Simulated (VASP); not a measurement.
A run of VASP 6.6.1:

INCAR

```
SYSTEM = Na3Cl
ALGO = Normal ; EDIFF = 1E-6
ENCUT = 520 ; GGA = PE
ISIF = 2 ; ISMEAR = 0
LASPH = .TRUE. ; LCHARG = .TRUE.
LELF = .TRUE. ; LREAL = .FALSE.
LVHAR = .TRUE. ; LWAVE = .FALSE.
NBANDS = 22 ; NELM = 100
PREC = Accurate ; SIGMA = 0.1
```

Contents of KPOINTS:

```
k-points
0
G
  1 1 1
  0 0 0
```

Contents of POSCAR:

```
Na3Cl
1.0
    3.4864163500      0.0000000000      0.0000000000
    0.0000000000      3.4864163500      0.0000000000
    0.0000000000      0.0000000000      9.4869652300
Na Cl
3 1
Direct
    0.0000000000      0.0000000000      0.5000000000
    0.5000000000      0.5000000000      0.8256670200
    0.5000000000      0.5000000000      0.1743329800
    0.0000000000      0.0000000000      0.0000000000
```

Potentials or basis: VASP PAW PBE potentials, release 64 (Na_pv, Cl).

The run is started by

```bash
$ cat potpaw_PBE.64/Na_pv/POTCAR potpaw_PBE.64/Cl/POTCAR > POTCAR
$ mpirun -np 1 vasp_gam > vasp.out
```

Hardware: 1 thread of AMD EPYC 9R45 96-Core Processor (Zen 5) (shared host).

Problem. Estimate the wall time of this run.

Solution. Wall time 3.8 s on 1 thread of AMD EPYC 9R45 96-Core Processor (Zen 5), with other jobs on the host, peak memory 0.17 GiB. Counts: scf iterations 12, k points 1.
